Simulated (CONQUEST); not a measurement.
The system is GaN.

```
Ga N
1.0
     3.18693    0.00000    0.00000
     0.00000    3.18693    0.00000
     0.00000    0.00000    4.50700
Ga N
2 2
Direct
  0.00000 0.00000 0.00000
  0.50000 0.50000 0.50000
  0.00000 0.50000 0.75000
  0.50000 0.00000 0.25000
```

The cell is a database's computed one.

Base run:

* Program: CONQUEST 1.3
* Functional: PBE
* Potentials or basis: PseudoDojo NC PBE, SZP, grid cutoff 150 Ha
* k mesh: 8 × 8 × 6
* Occupations: fermi-dirac, width 0.05 eV
* Spin: no spin polarisation

Its results: band gap on the k mesh 2.20 eV; pressure 9.9 GPa.

Q: The run is repeated on the same cell with these changes: potentials or basis from PseudoDojo NC PBE, SZP, grid cutoff 150 Ha to PseudoDojo NC PBE, DZ, grid cutoff 150 Ha. What comes out?

A: Band gap on the k mesh 1.81 eV; pressure 9.8 GPa.

Caveats: the atomic basis is small; the basis of atomic orbitals isn't converged, which shifts pressures, moduli and gaps; the run breaks the cell's symmetry a little; the box holds several primitive cells, so bands are folded and the points are those of the box's own zone (some runs).

A k mesh can miss the band edges.

Timing: of two timed runs behind this (PBE single point), the shorter took 2.2 min of wall time and the longer 2.4 min, on one thread of Intel Xeon Platinum 8259CL (Skylake/Cascade Lake). Launch command: `OMP_NUM_THREADS=1 Conquest`. The hosts were shared, so the times are rough.
